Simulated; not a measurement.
# CrSBr (Pmmn): further runs

One crystal, CrSBr, is run at these levels: LDA; tasks: band structure.

Everything below comes from runs of the program. Logs are shortened: lines on timing, memory, paths and dates and some standing lists are left out, and cuts for length are marked.

**Measured values to compare with.**

From “Large Exciton Binding Energy in the Bulk van der Waals Magnet CrSBr”, 2024, arxiv:2403.13897, for a bulk crystal of CrSBr: band gap 1.5 ± 0.2 eV.

How close the calculation comes is told below.

**1. Starting point**

It takes space group Pmmn (No. 59, orthorhombic). The conventional cell has a = 3.540 Å, b = 4.755 Å, c = 8.394 Å, α = 90.00°, β = 90.00°, γ = 90.00°. Br (site symmetry mm2) is surrounded by 2 Cr at 2.51 Å. Cr (site symmetry mm2) has 4 S at 2.39 to 2.42 Å and 2 Br at 2.51 Å as nearest neighbours. S (site symmetry mm2) is surrounded by 4 Cr at 2.39 to 2.42 Å.

The cell is a database's computed one.

**2. Band structure, LDA, collinear spin, ferromagnetic start**

Input file input.yaml:

```yaml
crystal:
  lattice:
    - [3.54045614, 0.0, 0.0]
    - [0.0, 4.75547185, 0.0]
    - [0.0, 0.0, 8.39404235]
  atoms:
    - { symbol: Br, position: [0.5, 0.5, 0.33404214] }
    - { symbol: Br, position: [0.0, 0.0, 0.66595786] }
    - { symbol: Cr, position: [0.0, 0.5, 0.1212566], spin: 3.0 }
    - { symbol: Cr, position: [0.5, 0.0, 0.8787434], spin: 3.0 }
    - { symbol: S, position: [0.0, 0.0, 0.07049857] }
    - { symbol: S, position: [0.5, 0.5, 0.92950143] }
hamiltonian:
  xc: lda
  pseudopotentials: { kind: paw }
magnetization:
  spin_polarized: true
kpoints:
  mp_grid: { grid: [8, 6, 3] }
  band_path:
    path:
      - [[0.0, 0.0, 0.0], [0.5, 0.0, 0.0], [0.5, 0.5, 0.0], [0.0, 0.5, 0.0], [0.0, 0.0, 0.0], [0.0, 0.0, 0.5], [0.5, 0.0, 0.5], [0.5, 0.5, 0.5], [0.0, 0.5, 0.5], [0.0, 0.0, 0.5]]
      - [[0.0, 0.5, 0.0], [0.0, 0.5, 0.5]]
      - [[0.5, 0.0, 0.5], [0.5, 0.0, 0.0]]
      - [[0.5, 0.5, 0.0], [0.5, 0.5, 0.5]]
    npoints: 14
scf:
  occupations: { method: fermi_dirac, width: 0.05 }
  n_extra_bands: 15
output:
  forces: true
  stress: true
  eigenvalues: true
  fatbands: true
```

Potentials or basis: built-in PAW.

Started as:

```
$ dft run input.yaml --threads 2 --pin off --max-ram 5632MiB --backend cpu --events-out ev --progress --plain --runs-dir out
```

What it wrote:

```text
Warning: RAYON_NUM_THREADS=2 ignored (pool sized by the plan → 2); use --threads N
scf.n_extra_bands = 15 over 27 filled bands (N_el = 54.0): the run solves 42 bands
Engine: dft, x86_64-unknown-linux-gnu
Pseudopotentials: kind: paw
Pseudopotential: Br, paw, valence charge 7, recommended cutoff 420 eV (normal), Br.paw
Pseudopotential: Cr, paw, valence charge 14, recommended cutoff 420 eV (normal), Cr.paw
Pseudopotential: S, paw, valence charge 6, recommended cutoff 420 eV (normal), S.paw
Functional definition: SPW92
  exchange = slater_x
  correlation = pw_c
Crystal: 6 atoms, lattice volume = 141.327 Å³
Basis set: ecut = 420 eV, 2721 PW (Γ)
Bands: 42, of which v1, the nominal top of the filled ones, is band 27 counted from 1 (26 counted from 0)
Symmetry: 8 space group operations
Space group: Pmmn (ITA 59), of the structure as read, at distance tolerance 5.2e-5 Å
Magnetic group: BNS 59.405 (UNI 503), of the structure as read, at distance tolerance 5.2e-5 Å
k-points: 40 of 144
Non-local potential: Br, projectors of the file, l = 0: 2, l = 1: 2, l = 2: 2
Non-local potential: Cr, projectors of the file, l = 0: 3, l = 1: 2, l = 2: 3, l = 3: 1
Non-local potential: S, projectors of the file, l = 0: 2, l = 1: 2, l = 2: 2
PAW form: soft (Blöchl's): semilocal exchange-correlation on the pseudo side does not see the compensation charge
PAW frozen core: Br, regenerated for the run's functional, and the local potential with it (the file was generated under x = pbe(κ = 0.804, μ = 0.2195149727645171), c = pbe(β = 0.06672455060314922))
PAW frozen core: Cr, regenerated for the run's functional, and the local potential with it (the file was generated under x = pbe(κ = 0.804, μ = 0.2195149727645171), c = pbe(β = 0.06672455060314922))
PAW frozen core: S, regenerated for the run's functional, and the local potential with it (the file was generated under x = pbe(κ = 0.804, μ = 0.2195149727645171), c = pbe(β = 0.06672455060314922))
PAW one-centre angular grid: Br, 110 points (default); XC on 64 Gauss nodes
PAW one-centre angular grid: Cr, 590 points (default); XC on 64 Gauss nodes
PAW one-centre angular grid: S, 110 points (default); XC on 64 Gauss nodes
Initial density: superposition of atomic densities (chi_scale 0.1, normalization cell, long waves kept (reshape's long-wave potential 0.92 eV rms))
Starting moments: Σ|m| = 6 μB on 2 of 6 sites
Initial wavefunctions: pseudopotential atomic-orbital guess
Functional: x = slater, c = lda
SCF iter   1: F=—  HF=-13783.618320 eV  |F-HF|=—  |Δ(HF+E_count)|=         —  Δρ=4.40e-2 (↑4.40e-2 ↓3.71e-2)  dr2=5.64e1  dr2_m=1.92e-1  M=5.358 μB ∫|m|=5.878 μB  β_m=0.30  ethr=3.10e-3  ⟨swp⟩=8.8  Hψ=17282  notcnv=0  defer=23
Mixer restart at iter 1: flushing history
preconditioner: auto → Kerker (q_TF=auto, 2.324 Å⁻¹)  [metal: Δε(μ)=0.022 eV  Ē_g=9.837 eV  σ=0.050 eV  W_gap=0.11  n_scr=30 (ndim 8)  ℏωp=19.3 eV  f_vac=0.092  D(μ)=5.34/eV (n_scr^D=42)]
spin=Collinear: Kerker preconditioning applied to the charge; magnetization (m = ρ↑ − ρ↓) channel mixes plain (no charge-response kernel on spin).
SCF iter   2: F=—  HF=-13780.213729 eV  |F-HF|=—  |Δ(HF+E_count)|=    3.40e0  Δρ=2.60e-2 (↑2.60e-2 ↓2.57e-2)  dr2=2.28e1  dr2_m=2.32e-1  M=5.963 μB ∫|m|=6.284 μB  β_m=0.49  ethr=3.10e-3  ⟨swp⟩=2.7  Hψ=5644  notcnv=0  defer=458
SCF iter   3: F=—  HF=-13777.528073 eV  |F-HF|=—  |Δ(HF+E_count)|=    2.69e0  Δρ=1.25e-2 (↑1.25e-2 ↓9.44e-3)  dr2=4.49e0  dr2_m=5.33e-2  M=6.000 μB ∫|m|=6.462 μB  β_m=0.53  ethr=3.10e-3  ⟨swp⟩=2.8  Hψ=5963  notcnv=0  defer=475
SCF iter   4: F=—  HF=-13776.861812 eV  |F-HF|=—  |Δ(HF+E_count)|=   6.66e-1  Δρ=6.04e-3 (↑5.85e-3 ↓6.04e-3)  dr2=1.26e0  dr2_m=4.50e-3  M=6.000 μB ∫|m|=6.507 μB  β_m=0.65  ethr=3.10e-3  ⟨swp⟩=2.2  Hψ=4715  notcnv=0  defer=509
SCF iter   5: F=—  HF=-13776.609806 eV  |F-HF|=—  |Δ(HF+E_count)|=   2.52e-1  Δρ=3.83e-3 (↑3.83e-3 ↓3.56e-3)  dr2=3.31e-1  dr2_m=1.82e-3  M=6.000 μB ∫|m|=6.565 μB  β_m=0.78  ethr=2.33e-3  ⟨swp⟩=2.5  Hψ=4632  notcnv=0  defer=509
SCF iter   6: F=—  HF=-13776.538068 eV  |F-HF|=—  |Δ(HF+E_count)|=   7.17e-2  Δρ=2.43e-3 (↑1.50e-3 ↓2.43e-3)  dr2=4.92e-2  dr2_m=1.19e-3  M=6.000 μB ∫|m|=6.576 μB  β_m=0.89  ethr=6.13e-4  ⟨swp⟩=2.4  Hψ=4963  notcnv=0  defer=521
SCF iter   7: F=—  HF=-13776.538853 eV  |F-HF|=—  |Δ(HF+E_count)|=         —  Δρ=9.02e-4 (↑6.34e-4 ↓9.02e-4)  dr2=6.81e-3  dr2_m=4.13e-4  M=6.000 μB ∫|m|=6.566 μB  β_m=0.89  ethr=9.11e-5  ⟨swp⟩=2.2  Hψ=4593  notcnv=0  defer=521
Mixer restart at iter 7: flushing history
SCF iter   8: F=—  HF=-13776.539318 eV  |F-HF|=—  |Δ(HF+E_count)|=   4.65e-4  Δρ=6.67e-4 (↑6.67e-4 ↓3.02e-4)  dr2=2.94e-3  dr2_m=8.21e-5  M=6.000 μB ∫|m|=6.559 μB  β_m=0.95  ethr=1.26e-5  ⟨swp⟩=1.8  Hψ=3948  notcnv=0  defer=521
SCF iter   9: F=—  HF=-13776.539638 eV  |F-HF|=—  |Δ(HF+E_count)|=   3.20e-4  Δρ=6.28e-4 (↑6.28e-4 ↓2.14e-4)  dr2=2.11e-3  dr2_m=8.04e-5  M=6.000 μB ∫|m|=6.565 μB  β_m=0.80  ethr=5.44e-6  ⟨swp⟩=2.0  Hψ=5909  notcnv=0  defer=521
SCF iter  10: F=—  HF=-13776.539375 eV  |F-HF|=—  |Δ(HF+E_count)|=   2.63e-4  Δρ=1.42e-4 (↑1.18e-4 ↓1.42e-4)  dr2=5.84e-4  dr2_m=4.15e-6  M=6.000 μB ∫|m|=6.562 μB  β_m=0.90  ethr=3.90e-6  ⟨swp⟩=1.5  Hψ=3638  notcnv=0  defer=521
SCF iter  11: F=—  HF=-13776.539310 eV  |F-HF|=—  |Δ(HF+E_count)|=   6.50e-5  Δρ=1.44e-4 (↑1.44e-4 ↓7.70e-5)  dr2=1.11e-4  dr2_m=1.79e-6  M=6.000 μB ∫|m|=6.564 μB  β_m=0.95  ethr=1.08e-6  ⟨swp⟩=2.0  Hψ=4191  notcnv=0  defer=521
SCF iter  12: F=—  HF=-13776.539306 eV  |F-HF|=—  |Δ(HF+E_count)|=   3.90e-6  Δρ=2.21e-5 (↑2.21e-5 ↓1.62e-5)  dr2=2.72e-6  dr2_m=4.57e-8  M=6.000 μB ∫|m|=6.563 μB  β_m=0.98  ethr=2.06e-7  ⟨swp⟩=2.4  Hψ=4888  notcnv=0  defer=521
SCF iter  13: F=—  HF=-13776.539308 eV  |F-HF|=—  |Δ(HF+E_count)|=   2.04e-6  Δρ=1.83e-5 (↑1.83e-5 ↓1.10e-5)  dr2=1.38e-6  dr2_m=2.28e-8  M=6.000 μB ∫|m|=6.563 μB  β_m=0.99  ethr=5.04e-9  ⟨swp⟩=2.3  Hψ=4724  notcnv=0  defer=521
SCF iter  14: F=—  HF=-13776.539308 eV  |F-HF|=—  |Δ(HF+E_count)|=   1.31e-7  Δρ=2.57e-6 (↑2.37e-6 ↓2.57e-6)  dr2=8.01e-8  dr2_m=5.64e-10  M=6.000 μB ∫|m|=6.563 μB  β_m=0.99  ethr=2.56e-9  ⟨swp⟩=2.5  Hψ=5064  notcnv=0  defer=521
SCF iter  15: F=-13776.539308 eV  HF=-13776.539308 eV  |F-HF|=6.36e-9  |Δ(HF+E_count)|=   1.27e-8  Δρ=1.48e-6 (↑1.48e-6 ↓1.04e-6)  dr2=9.02e-9  dr2_m=1.37e-10  M=6.000 μB ∫|m|=6.563 μB  ethr=1.48e-10  ⟨swp⟩=11.7  Hψ=18647  notcnv=0
SCF 1 converged in 15 iterations: F = -13776.539308 eV  dr2 = 9.02e-9
NSCF: frozen V_eff on 172 k-points
SCF converged after 15 iterations
Magnetization: 6.0000 μB (30.0000 up, 24.0000 down)
Absolute magnetization: 6.5597 μB (∫|ρ↑−ρ↓|, with the PAW one-centre terms)
Spin contamination: 0.1243 ħ² per cell (⟨S²⟩ above its minimum at these occupations)
Per-site moments (μB) at R_I (Å): [(0.01583455005912184, 1.0373346386238878), (0.015834550059121925, 1.0373346386238878), (2.686278818138059, 0.9869464738661129), (2.6862788181380584, 0.9869464738661129), (-0.0887107086131638, 0.9869464738661129), (-0.08871070861316388, 0.9869464738661129)]
Free energy (F): -13776.539308 eV
Harris-Foulkes:  -13776.539308 eV  (|F-HF|=6.36e-9)
Internal energy: -13776.536816 eV  (E = F + TS)
E sigma→0 (E₀):  -13776.538062 eV
Entropy (-TS):   -0.002492 eV (-0.415 meV/atom)
Fermi energy:    5.502552 eV
--- Per-component energies (eV) ---
  E_band       = -693.987694
  E_kinetic    = 1162.232393
  E_local      = -6845.759018  (includes V_loc(G=0)·N_el)
  E_nonlocal   = 374.331715
  E_hartree    = 2934.878310
  E_xc         = -987.921383
  E_vxc        = -735.348531  (∫ρ·V_xc dr)
  E_paw        = -7744.498658  (= ΣΔE_a)
  E_vpaw       = -519.195700  (= ΣTr[D̂ρ^β])
  E_aug_tail   = 0.000709  (compensation charges beyond the density's cutoff)
  E_ewald      = -2671.250551
  E_core_change = 1.449667  (= ΣΔE_core)
  E_smearing   = -0.002492  (= −TS)
  E_closure    = -0.000000  (closes the sum)
  Σ components = -13776.539308   (vs F -13776.539308, Δ=0.00e0)
--- Forces (eV/Å), atoms counted from 1 ---
  atom   1  Br     0.00000000     0.00000000    -0.44083745
  atom   2  Br     0.00000000     0.00000000     0.44083745
  atom   3  Cr     0.00000000     0.00000000    -0.17150970
  atom   4  Cr     0.00000000     0.00000000     0.17150970
  atom   5  S      0.00000000     0.00000000    -0.50106945
  atom   6  S      0.00000000     0.00000000     0.50106945
  max |Σ_I F_I| component: 0.00e0 eV/Å
--- Stress (GPa, compression-positive) ---
       -5.691172       0.000000       0.000000
        0.000000      -5.395039       0.000000
        0.000000       0.000000      -4.848478
  P = ⅓ Tr σ = -5.3116 GPa (-53.116 kbar)
--- Band table (eV; the first three rows and the last of 80) ---
  k-point 0 ↑: bands = ["-66.7536", "-66.7523", "-38.4682", "-38.4574", "-38.4469", "-38.4389", "-38.4014", "-38.3963", "-9.7385", "-9.4522", "-8.2680", "-6.6244", "-0.1072", "0.3496", "0.9468", "1.5880", "2.1896", "2.4401", "2.5295", "2.5645", "3.1275", "3.7612", "3.8907", "4.1095", "4.2537", "4.4281", "4.4365", "4.5919", "5.1656", "5.2973", "5.7183", "5.7881", "7.0705", "7.2045", "9.7910", "10.0109", "11.8530", "12.5207", "12.6489", "13.2023", "13.7385", "14.6069"]
  k-point 1 ↑: bands = ["-66.7536", "-66.7523", "-38.4682", "-38.4574", "-38.4469", "-38.4389", "-38.4014", "-38.3963", "-9.6753", "-9.5333", "-8.2476", "-6.6243", "-0.1049", "0.1960", "1.1788", "1.5940", "2.1559", "2.3023", "2.6933", "2.7251", "3.2004", "3.4057", "3.8907", "4.1305", "4.2519", "4.3742", "4.4364", "4.5189", "4.9919", "5.4591", "5.6143", "5.8872", "7.1229", "7.1893", "10.2497", "10.4958", "11.6751", "12.0493", "12.7973", "12.8009", "13.4366", "14.3666"]
  k-point 2 ↑: bands = ["-66.7535", "-66.7524", "-38.4680", "-38.4591", "-38.4456", "-38.4391", "-38.4011", "-38.3967", "-9.7012", "-9.4566", "-8.1698", "-6.7264", "-0.3535", "0.6175", "0.8380", "1.6076", "2.1319", "2.3418", "2.4243", "2.5651", "3.1333", "3.5778", "3.7012", "3.7327", "4.2293", "4.5197", "4.5801", "4.7500", "4.8639", "4.8890", "6.2554", "6.7641", "7.1221", "7.2657", "10.2230", "10.3509", "11.9824", "12.0824", "12.1866", "13.2514", "14.2037", "14.4344"]
  k-point 39 ↓: bands = ["-63.8877", "-63.8877", "-35.6710", "-35.6710", "-35.6691", "-35.6691", "-35.6085", "-35.6085", "-9.0964", "-9.0964", "-6.9762", "-6.9762", "-0.3586", "-0.3586", "1.2348", "1.2348", "2.0020", "2.0020", "2.4393", "2.4393", "2.6899", "2.6899", "3.5114", "3.5114", "6.7805", "6.7805", "7.2498", "7.2498", "7.3575", "7.3575", "8.6754", "8.6754", "8.8719", "8.8719", "11.6520", "11.6520", "12.5025", "12.5025", "13.4405", "13.4405", "14.0546", "14.0546"]
```

Wall time 37 s (2 threads of Intel Xeon Platinum 8488C (Sapphire Rapids), shared host); peak memory 1.1 GiB.

What came out:

```yaml
Free_energy: -13776.5393 eV
Pressure: -5.3 GPa
Largest_force: 0.501 eV/Å
Band_gap_on_the_k_mesh: 0.16 eV, direct
Band_gap_along_the_path: 0.11 eV, direct
Net_moment: 6.00 μB per cell
Absolute_moment: 6.56 μB per cell
Site_moments: Br +0.02; Cr +2.69; S -0.09 μB
```

Forces on the atoms (eV/Å):
```
Br   0.000  0.000 -0.441
Br   0.000  0.000  0.441
Cr   0.000  0.000 -0.172
Cr   0.000  0.000  0.172
S    0.000  0.000 -0.501
S    0.000  0.000  0.501
```

Stress tensor (GPa, compression positive):
```
-5.69  0.00  0.00
 0.00 -5.40  0.00
 0.00  0.00 -4.85
```

Levels at the corners of the path, in eV from the valence-band top:
Spin up:
| point | band 28 | band 29 | band 30 | band 31 | band 32 | band 33 |
| --- | --- | --- | --- | --- | --- | --- |
| Γ | -0.90 | -0.33 | -0.19 | 0.23 | 0.30 | 1.58 |
| X | -0.86 | -0.56 | -0.56 | 0.18 | 0.18 | 1.54 |
| S | -0.83 | -0.54 | -0.54 | 1.70 | 1.70 | 2.17 |
| Y | -0.62 | -0.47 | -0.47 | 1.88 | 1.88 | 2.14 |
| Γ | -0.90 | -0.33 | -0.19 | 0.23 | 0.30 | 1.58 |
| Z | -1.00 | -0.54 | 0.00 | 0.11 | 0.41 | 1.66 |
| U | -0.86 | -0.54 | -0.54 | 0.18 | 0.18 | 1.54 |
| R | -0.84 | -0.59 | -0.59 | 1.60 | 1.60 | 2.09 |
| T | -0.62 | -0.57 | -0.57 | 1.87 | 1.87 | 2.05 |
| Z | -1.00 | -0.54 | 0.00 | 0.11 | 0.41 | 1.66 |
| Y | -0.62 | -0.47 | -0.47 | 1.88 | 1.88 | 2.14 |
| T | -0.62 | -0.57 | -0.57 | 1.87 | 1.87 | 2.05 |
| U | -0.86 | -0.54 | -0.54 | 0.18 | 0.18 | 1.54 |
| X | -0.86 | -0.56 | -0.56 | 0.18 | 0.18 | 1.54 |
| S | -0.83 | -0.54 | -0.54 | 1.70 | 1.70 | 2.17 |
| R | -0.84 | -0.59 | -0.59 | 1.60 | 1.60 | 2.09 |
Spin down:
| point | band 22 | band 23 | band 24 | band 25 | band 26 | band 27 |
| --- | --- | --- | --- | --- | --- | --- |
| Γ | -1.36 | -0.85 | -0.77 | 0.76 | 0.83 | 0.97 |
| X | -2.21 | -1.98 | -1.98 | 1.04 | 1.04 | 1.61 |
| S | -2.71 | -2.05 | -2.05 | 1.31 | 1.31 | 1.81 |
| Y | -1.86 | -1.81 | -1.81 | 0.85 | 0.85 | 1.65 |
| Γ | -1.36 | -0.85 | -0.77 | 0.76 | 0.83 | 0.97 |
| Z | -2.05 | -0.94 | -0.84 | 0.81 | 0.83 | 0.96 |
| U | -2.23 | -1.99 | -1.99 | 1.09 | 1.09 | 1.62 |
| R | -2.84 | -1.96 | -1.96 | 1.28 | 1.28 | 1.74 |
| T | -1.85 | -1.27 | -1.27 | 0.84 | 0.84 | 1.65 |
| Z | -2.05 | -0.94 | -0.84 | 0.81 | 0.83 | 0.96 |
| Y | -1.86 | -1.81 | -1.81 | 0.85 | 0.85 | 1.65 |
| T | -1.85 | -1.27 | -1.27 | 0.84 | 0.84 | 1.65 |
| U | -2.23 | -1.99 | -1.99 | 1.09 | 1.09 | 1.62 |
| X | -2.21 | -1.98 | -1.98 | 1.04 | 1.04 | 1.61 |
| S | -2.71 | -2.05 | -2.05 | 1.31 | 1.31 | 1.81 |
| R | -2.84 | -1.96 | -1.96 | 1.28 | 1.28 | 1.74 |

Caveat: only a ferromagnetic start was run, and an antiferromagnetic order may lie lower in energy; the PAW data sets come from PBE, with cores solved anew for the run's functional, which leaves a small shift of forces and pressure.

(Continued in part 2 of 2.)
